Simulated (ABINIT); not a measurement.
# Cr (Cmcm) in ABINIT: a series of runs

One crystal, Cr, is run at these levels: PBE; tasks: single point.

All numbers are computed with ABINIT 10.8.3 (patched build); they aren't measurements. Logs are shortened: lines on timing, memory, paths and dates and some standing lists are left out, and cuts for length are marked. The log counts tension as positive stress, the text compression.

## (1) Starting point

It takes space group Cmcm (No. 63, orthorhombic). Conventional cell: a = 2.294 Å, b = 4.934 Å, c = 4.064 Å, α = 90.00°, β = 90.00°, γ = 90.00°. Cr (site symmetry m2m) has 8 Cr at 2.29 to 2.62 Å as nearest neighbours.

This isn't the form of Cr at room conditions, which is bcc.

## (2) Single point, PBE

run.abi

```
pp_dirpath "./"
pseudos "Cr.GGA_PBE-JTH.xml"

acell 2.7206502538 2.7206502538 4.06431074 Angstrom
rprim
     0.4216089530    -0.9067777516     0.0000000000
     0.4216089530     0.9067777516     0.0000000000
     0.0000000000     0.0000000000     1.0000000000
ntypat 1
znucl 24
natom 2
typat 1 1
xcart
     1.1470505050    -1.8282263653     3.0482330550
     1.1470505050     1.8282263653     1.0160776850 Angstrom
chkprim 0
chksymtnons 0
tolsym 1.0e-6

ecut 23.0
pawecutdg 45.0
pawxcdev 0

kptopt 1
ngkpt 8 8 5
nshiftk 1
shiftk 0.0 0.0 0.0

ixc 11

nband 18
occopt 3
tsmear 0.00183747

nstep 100
tolvrs 1.0e-9

iomode 3
prtwf 0
prteig 0
prtebands 0
enunit 1
prtden 1
prtvha 1
prtvclmb 1
prtpot 1
```

Potentials or basis: JTH PAW PBE v2.0.

Started as:

```sh
$ abinit run.abi > log 2>&1
```

run.abo:

```text
.Version 10.8.3 of ABINIT
 Symmetries : space group Cm c m (# 63); Bravais oC (1-face-center ortho.)
================================================================================
 Values of the parameters that define the memory need of the present run
     intxc =       0    ionmov =       0      iscf =      17    lmnmax =      18
     lnmax =       6     mgfft =      36  mpssoang =       3    mqgrid =    3001
     natom =       2  nloc_mem =       2    nspden =       1   nspinor =       1
    nsppol =       1      nsym =       8    n1xccc =       1    ntypat =       1
    occopt =       3   xclevel =       2
       mpw =         840          nfft =       20736          nkpt =          63
 PAW method is used; the additional fine FFT grid is defined by:
   mgfftf=        48    nfftf =     49152
================================================================================
================================================================================

--------------------------------------------------------------------------------
------------- Echo of variables that govern the present computation ------------
--------------------------------------------------------------------------------
 -outvars: echo values of preprocessed input variables --------
            acell      5.1412838641E+00  5.1412838641E+00  7.6804341892E+00 Bohr
              amu      5.19961000E+01
          chkprim           0
      chksymtnons           0
             ecut      2.30000000E+01 Hartree
           enunit           1
                       outvar_i_n : Printing only first  50 k-points.
              ixc          11
                       outvar_i_n : Printing only first  50 k-points.
         kptrlatt        8    0    0      0    8    0      0    0    5
          kptrlen      3.46817809E+01
            natom           2
            nband          18
            ngfft          24      24      36
          ngfftdg          32      32      48
             nkpt          63
            nstep         100
             nsym           8
           ntypat           1
                       prtocc : prtvol=0, do not print more k-points.
           occopt           3
        pawecutdg      4.50000000E+01 Hartree
         pawxcdev           0
        prtebands           0
           prteig           0
           prtpot           1
         prtvclmb           1
           prtvha           1
            prtwf           0
            rprim      4.2160895300E-01 -9.0677775160E-01  0.0000000000E+00
                       4.2160895300E-01  9.0677775160E-01  0.0000000000E+00
                       0.0000000000E+00  0.0000000000E+00  1.0000000000E+00
          spgroup          63
           tolsym      1.00000000E-06
           tolvrs      1.00000000E-09
           tsmear      1.83747000E-03 Hartree
            typat      1  1
           useylm           1
                       outvars : Printing only first  50 k-points.
           xangst      1.1470505050E+00 -1.8282263653E+00  3.0482330550E+00
                       1.1470505050E+00  1.8282263653E+00  1.0160776850E+00
            xcart      2.1676113070E+00 -3.4548471266E+00  5.7603256419E+00
                       2.1676113070E+00  3.4548471266E+00  1.9201085473E+00
             xred      8.7053258001E-01  1.2946742001E-01  7.5000000000E-01
                       1.2946742001E-01  8.7053258001E-01  2.5000000000E-01
            znucl       24.00000

================================================================================

 chkinp: Checking input parameters for consistency.

================================================================================
== DATASET  1 ==================================================================

--- !DatasetInfo
iteration_state: {dtset: 1, }
dimensions: {natom: 2, nkpt: 63, mband: 18, nsppol: 1, nspinor: 1, nspden: 1, mpw: 840, }
cutoff_energies: {ecut:  23.0, pawecutdg:  45.0, }
electrons: {nelect:   2.80000000E+01, charge:   0.00000000E+00, occopt:   3.00000000E+00, tsmear:   1.83747000E-03, }
meta: {optdriver: 0, ionmov: 0, optcell: 0, iscf: 17, paral_kgb: 0, }
...

 Exchange-correlation functional for the present dataset will be:
  GGA: Perdew-Burke-Ernzerhof functional - ixc=11
  J.P.Perdew, K.Burke, M.Ernzerhof, PRL 77, 3865 (1996)

 Real(R)+Recip(G) space primitive vectors, cartesian coordinates (Bohr,Bohr^-1):
 R(1)=  2.1676113 -4.6620018  0.0000000  G(1)=  0.2306687 -0.1072501  0.0000000
 R(2)=  2.1676113  4.6620018  0.0000000  G(2)=  0.2306687  0.1072501  0.0000000
 R(3)=  0.0000000  0.0000000  7.6804342  G(3)=  0.0000000  0.0000000  0.1302010
 Unit cell volume ucvol=  1.5522784E+02 bohr^3
 Angles (23,13,12)=  9.00000000E+01  9.00000000E+01  1.30127582E+02 degrees

 Coarse grid specifications (used for wave-functions):

 getcut: wavevector=  0.0000  0.0000  0.0000  ngfft=  24  24  36
         ecut(hartree)=     23.000   => boxcut(ratio)=   2.16318
[... 47 lines left out ...]
 ETOT 21  -174.81219941592     4.704E-11 3.815E-05 8.791E-09
 ETOT 22  -174.81219941592     2.558E-12 2.397E-05 1.093E-08
 ETOT 23  -174.81219941592     4.462E-12 2.961E-05 1.826E-09
 ETOT 24  -174.81219941592    -1.023E-12 1.759E-05 3.939E-10

 At SCF step   24       nres2   =  3.94E-10 < tolvrs=  1.00E-09 =>converged.

 Cartesian components of stress tensor (hartree/bohr^3)
  sigma(1 1)= -2.91117734E-04  sigma(3 2)=  0.00000000E+00
  sigma(2 2)= -6.01752643E-05  sigma(3 1)=  0.00000000E+00
  sigma(3 3)= -2.87041260E-04  sigma(2 1)=  0.00000000E+00

--- !ResultsGS
iteration_state: {dtset: 1, }
comment   : Summary of ground state results
lattice_vectors:
- [  2.1676113,  -4.6620018,   0.0000000, ]
- [  2.1676113,   4.6620018,   0.0000000, ]
- [  0.0000000,   0.0000000,   7.6804342, ]
lattice_lengths: [   5.14128,    5.14128,    7.68043, ]
lattice_angles: [ 90.000,  90.000, 130.128, ] # degrees, (23, 13, 12)
lattice_volume:   1.5522784E+02
convergence: {deltae: -1.023E-12, res2:  3.939E-10, residm:  1.759E-05, diffor: null, }
etotal    :  -1.74812199E+02
entropy   :   0.00000000E+00
fermie    :   3.93271634E-01
cartesian_stress_tensor: # hartree/bohr^3
- [ -2.91117734E-04,   0.00000000E+00,   0.00000000E+00, ]
- [  0.00000000E+00,  -6.01752643E-05,   0.00000000E+00, ]
- [  0.00000000E+00,   0.00000000E+00,  -2.87041260E-04, ]
pressure_GPa:   6.2601E+00
xred      :
- [  8.7053E-01,   1.2947E-01,   7.5000E-01, Cr]
- [  1.2947E-01,   8.7053E-01,   2.5000E-01, Cr]
cartesian_forces: # hartree/bohr
- [ -8.35560468E-20,   2.39707257E-03,  -5.13552285E-31, ]
- [  8.35560468E-20,  -2.39707257E-03,   5.13552285E-31, ]
force_length_stats: {min:   2.39707257E-03, max:   2.39707257E-03, mean:   2.39707257E-03, }
...

 Integrated electronic density in atomic spheres:
 ------------------------------------------------
 Atom  Sphere_radius  Integrated_density
    1        2.10818         12.24637735
    2        2.10818         12.24637735

================================================================================

 ----iterations are completed or convergence reached----

 Mean square residual over all n,k,spin=   45.237E-09; max=  17.592E-06
 reduced coordinates (array xred) for    2 atoms
       0.870532580007      0.129467420007      0.750000000000
       0.129467420007      0.870532580007      0.250000000000
 rms dE/dt=  9.1245E-03; max dE/dt=  1.1175E-02; dE/dt below (all hartree)
    1       0.011175156679     -0.011175156679      0.000000000000
    2      -0.011175156679      0.011175156679      0.000000000000

 cartesian coordinates (angstrom) at end:
    1      1.14705050500000    -1.82822636530000     3.04823305500000
    2      1.14705050500000     1.82822636530000     1.01607768500000

 cartesian forces (hartree/bohr) at end:
    1     -0.00000000000000     0.00239707256760    -0.00000000000000
    2      0.00000000000000    -0.00239707256760     0.00000000000000
 frms,max,avg= 1.3839505E-03 2.3970726E-03   0.000E+00  0.000E+00  0.000E+00 h/b

 cartesian forces (eV/Angstrom) at end:
    1     -0.00000000000000     0.12326242740047    -0.00000000000000
    2      0.00000000000000    -0.12326242740047     0.00000000000000
 frms,max,avg= 7.1165596E-02 1.2326243E-01   0.000E+00  0.000E+00  0.000E+00 e/A
 length scales=  5.141283864063  5.141283864063  7.680434189186 bohr
              =  2.720650253800  2.720650253800  4.064310740000 angstroms
 Fermi (or HOMO) energy (eV) =  10.70147   Average Vxc (eV)= -13.19846
 Eigenvalues (   eV  ) for nkpt=  63  k points:
 kpt#   1, nband= 18, wtk=  0.00313, kpt=  0.0000  0.0000  0.0000 (reduced coord)
 -61.15953  -60.95234  -32.76352  -32.22857  -31.97965  -31.80293  -31.75254  -31.74140
   2.58512    6.29489    8.48529    8.71958    9.82606   10.87792   11.70460   11.74043
  11.82415   12.41241
 prteigrs : prtvol=0 or 1, do not print more k-points.

--- !EnergyTerms
iteration_state     : {dtset: 1, }
comment             : Components of total free energy in Hartree
kinetic             :  3.07833027120851E+01
hartree             :  3.29921817558670E+01
xc                  : -9.57752333054548E+00
Ewald energy        : -1.32335997187752E+02
psp_core            :  9.74532999269372E+00
local_psp           : -9.55869899743948E+01
PAW spherical_terms : -1.08313773076480E+01
internal            : -1.74811073339695E+02
'-kT*entropy'       : -1.10951268595084E-03
total_energy        : -1.74812182852381E+02
total_energy_eV     : -4.75688182809919E+03
...

--- !EnergyTermsDC
iteration_state     : {dtset: 1, }
comment             : '"Double-counting" decomposition of free energy'
band_energy         : -1.95281056586547E+01
Ewald energy        : -1.32335997187752E+02
psp_core            :  9.74532999269372E+00
xc_dc               : -3.00931336222508E+01
PAW spherical_terms : -2.59918342726873E+00
internal            : -1.74811089903233E+02
'-kT*entropy'       : -1.10951268595084E-03
total_energy_dc     : -1.74812199415919E+02
total_energy_dc_eV  : -4.75688227881602E+03
...

--- !EnergyTermsWithPAWCore
iteration_state     : {dtset: 1, }
comment             : 'Components of total free energy, including PAW core contributions'
Total energy        : -2.10172630071343E+03
Total energy DC     : -2.10172631727696E+03
Total energy (eV)   : -5.71908861520498E+04
Total energy DC (eV): -5.71908866027667E+04
...

 Cartesian components of stress tensor (hartree/bohr^3)
  sigma(1 1)= -2.91117734E-04  sigma(3 2)=  0.00000000E+00
  sigma(2 2)= -6.01752643E-05  sigma(3 1)=  0.00000000E+00
  sigma(3 3)= -2.87041260E-04  sigma(2 1)=  0.00000000E+00

-Cartesian components of stress tensor (GPa)         [Pressure=  6.2601E+00 GPa]
- sigma(1 1)= -8.56497944E+00  sigma(3 2)=  0.00000000E+00
- sigma(2 2)= -1.77041740E+00  sigma(3 1)=  0.00000000E+00
- sigma(3 3)= -8.44504543E+00  sigma(2 1)=  0.00000000E+00

== END DATASET(S) ==============================================================
================================================================================

 -outvars: echo values of variables after computation  --------
            acell      5.1412838641E+00  5.1412838641E+00  7.6804341892E+00 Bohr
           etotal     -1.7481219942E+02
            fcart     -8.3556046774E-20  2.3970725676E-03 -5.1355228480E-31
                       8.3556046774E-20 -2.3970725676E-03  5.1355228480E-31
            rprim      4.2160895300E-01 -9.0677775160E-01  0.0000000000E+00
                       4.2160895300E-01  9.0677775160E-01  0.0000000000E+00
                       0.0000000000E+00  0.0000000000E+00  1.0000000000E+00
           strten     -2.9111773402E-04 -6.0175264342E-05 -2.8704125985E-04
                       0.0000000000E+00  0.0000000000E+00  0.0000000000E+00
           xangst      1.1470505050E+00 -1.8282263653E+00  3.0482330550E+00
                       1.1470505050E+00  1.8282263653E+00  1.0160776850E+00
             xred      8.7053258001E-01  1.2946742001E-01  7.5000000000E-01
                       1.2946742001E-01  8.7053258001E-01  2.5000000000E-01
 Calculation completed.
```

Run time: 65 s. Hardware: 1 thread of Arm Neoverse V1, shared host; peak memory 0.13 GiB.

What came out:

| Property | Result |
| --- | --- |
| Free energy | -4756.8823 eV |
| Pressure | 6.3 GPa |
| Largest force | 0.123 eV/Å |
| Band gap on the k mesh | none (metal or under the smearing width) |
| Valence electrons inside the program's atomic spheres | Cr 12.25 (radii [1.1156] Å) |

Forces on the atoms (eV/Å):
```
Cr   0.000  0.123  0.000
Cr   0.000 -0.123  0.000
```

Stress tensor (GPa, compression positive):
```
8.56 0.00 0.00
0.00 1.77 0.00
0.00 0.00 8.45
```

Caveat: the k mesh is coarse (spacing up to 0.38 Å⁻¹), so the values aren't converged; the run has no spin polarisation. Spin polarisation is off, so any magnetic state and its effect on volume and gap are missing.

## (3) Single point, PBE, collinear spin, ferromagnetic start

Changes to run.abi since step 2:

```diff
@@ -30,5 +30,10 @@
 
-nband 18
+nband 20
 occopt 3
 tsmear 0.00183747
+
+nsppol 2
+spinat
+     0.0000000000     0.0000000000     3.0000000000
+     0.0000000000     0.0000000000     3.0000000000
```

Potentials or basis: JTH PAW PBE v2.0.

Started as:

```sh
$ abinit run.abi > log 2>&1
```

It took 2 min on 1 thread of Arm Neoverse V1, shared host; peak memory 0.18 GiB.

The run converged. Its results:

| Item | Value |
| --- | --- |
| Free energy | -4756.8823 eV |
| Pressure | 6.3 GPa |
| Largest force | 0.123 eV/Å |
| Band gap on the k mesh | none (metal or under the smearing width) |
| Net moment | 0.00 μB per cell |
| Valence electrons inside the program's atomic spheres | Cr 12.25 (radii [1.1156] Å) |

Forces on the atoms (eV/Å):
```
Cr   0.000  0.123  0.000
Cr   0.000 -0.123  0.000
```

Stress tensor (GPa, compression positive):
```
8.57 0.00 0.00
0.00 1.77 0.00
0.00 0.00 8.45
```

Levels at points of the mesh, in eV from the Fermi level:
Spin up:
| k point | band 11 | band 12 | band 13 | band 14 | band 15 | band 16 | band 17 | band 18 |
| --- | --- | --- | --- | --- | --- | --- | --- | --- |
| (0.00, 0.00, 0.00) | -2.22 | -1.98 | -0.88 | 0.18 | 1.00 | 1.04 | 1.12 | 1.70 |
| (0.50, 0.00, 0.00) | -3.79 | -1.36 | -0.24 | 0.05 | 0.26 | 1.86 | 2.07 | 2.26 |
| (0.50, 0.50, 0.00) | -2.61 | -2.41 | -1.94 | -1.42 | 0.54 | 2.06 | 2.57 | 2.74 |
Spin down:
```tsv
k point	band 10	band 11	band 12	band 13	band 14	band 15	band 16	band 17	band 18	band 19
(0.00, 0.00, 0.00)	-4.41	-2.22	-1.98	-0.88	0.18	1.00	1.04	1.12	1.70	1.86
(0.50, 0.00, 0.00)	-3.88	-3.79	-1.36	-0.24	0.05	0.26	1.86	2.07	2.26	4.42
(0.50, 0.50, 0.00)	-3.55	-2.61	-2.41	-1.94	-1.42	0.54	2.06	2.57	2.74	3.87
```

Caveat: the k mesh is coarse (spacing up to 0.38 Å⁻¹), so the values aren't converged; the starting moments collapsed, and a magnetic state may lie lower.

(Part 1 of 2 ends here.)
